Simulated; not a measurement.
**AlIr: strain energy, fitted**

AlIr, Pm-3m, a = 3.016 Å. The structure is a Materials Project entry; whether it is the stable form wasn't checked. The program: PBE, PAW, 420 eV, Γ-centred 14×14×14 mesh on 2 atoms, Gaussian smearing 0.10 eV; no spin polarisation. Series: equal strain along all axes, cell held, atoms fixed by symmetry; x is the strain in per cent. y is the free energy over the unstrained cell, V0 = 13.712 Å³/atom.

| x (%) | y (meV/atom) |
| --- | --- |
| -6.0 | 396.80 |
| -4.0 | 163.74 |
| -2.0 | 38.06 |
| 0.0 | 0.00 |
| 2.0 | 32.95 |
| 4.0 | ? |
| 6.0 | 257.88 |

Question: Fit y = c2 x² + c3 x³ to the other rows, turn c2 into a modulus, and predict the missing energy.

Answer: Least squares on the rows shown. y = 9.0779 x² − 0.32020 x³. In eV per unit strain² c2 is 90.78; the stiffness is B for this strain (E = 9/2 B V0 ε², shape held): 2 × 90.78 × 160.2 / (9 × 13.712) = 236 GPa. At x = 4.0 the fit asked for gives 124.75 meV/atom. The run gave 122.82 meV/atom, so the fit is 1.93 meV/atom too high, within twice the rms miss on the fitted rows (1.10 meV/atom).

Spin–orbit coupling is left out, which can shift energies with elements as heavy as these.

Run times: 7 of the runs behind this (PBE single point; inputs of 2 atoms) took 1.2 to 2.6 s of wall time each (median 1.3 s), on one thread (processor not recorded). The program was a development build.
